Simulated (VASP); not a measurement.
The system is Te2Pd (Merenskyite).

```xyz
3
Lattice="4.0365 0.0000 0.0000 -2.0183 3.4957 0.0000 0.0000 0.0000 5.1262" Properties=species:S:1:pos:R:3 pbc="T T T"
Te    0.0000    2.3305    1.2815
Te    2.0183    1.1652    3.8446
Pd    0.0000    0.0000    0.0000
```

- Program: VASP 6.6.1
- Task: relaxation of cell and atoms
- Functional: PBE
- Dispersion: D3(BJ)
- Potentials or basis: VASP PAW PBE potentials, release 64 (Te, Pd)
- Cutoff: 600 eV
- k mesh: 12 × 12 × 7
- Occupations: methfessel-paxton, width 0.1 eV
- Spin: no spin polarisation

At the start: pressure 3.1 GPa; volume 24.11 Å³/atom.

Task: How do energy, volume and symmetry change on relaxing?

Result: Over 10 steps the energy falls by 34.8 meV/atom and the volume is 23.78 Å³/atom (-1.4 %); space group P-3m1 (No. 164, to 0.05 Å).

Step by step:
| step | energy change (eV) | largest force (eV/Å) | pressure (GPa) | volume (Å³) |
| --- | --- | --- | --- | --- |
| 1 | 0.0000 | 0.9782 | 3.09 | 72.33 |
| 2 | -0.0158 | 0.0389 | -4.34 | 77.31 |
| 3 | -0.0490 | 0.4273 | -1.34 | 74.96 |
| 4 | -0.0774 | 0.3082 | -0.96 | 73.84 |
| 5 | -0.1036 | 0.0421 | 0.13 | 71.55 |
| 6 | -0.1038 | 0.0214 | 0.22 | 71.38 |
| 7 | -0.1039 | 0.0486 | -0.35 | 71.69 |
| 8 | -0.1041 | 0.0191 | -0.11 | 71.56 |
| 9 | -0.1044 | 0.0138 | -0.04 | 71.44 |
| 10 | -0.1045 | 0.0097 | 0.05 | 71.34 |

Final structure:
```cif
data_structure
_symmetry_space_group_name_H-M 'P 1'
_symmetry_Int_Tables_number 1
_cell_length_a 4.0460
_cell_length_b 4.0460
_cell_length_c 5.0323
_cell_angle_alpha 90.000
_cell_angle_beta 90.000
_cell_angle_gamma 120.000
_cell_volume 71.34
loop_
_atom_site_label
_atom_site_type_symbol
_atom_site_fract_x
_atom_site_fract_y
_atom_site_fract_z
_atom_site_occupancy
Te1 Te 0.33333 0.66667 0.27272 1
Te2 Te 0.66667 0.33333 0.72728 1
Pd1 Pd 0.00000 0.00000 0.00000 1
```

Caveat: pairwise dispersion overbinds metals, which lowers pressure and volume.

Timing: the PBE+D3(BJ) cell relaxation behind this (3 atoms in its input) took 2.8 min on 4 MPI ranks of Intel Xeon 6975P-C (Granite Rapids). The command was `mpirun -np 4 vasp_std > vasp.out`. The host was shared with other jobs, which can slow a run.
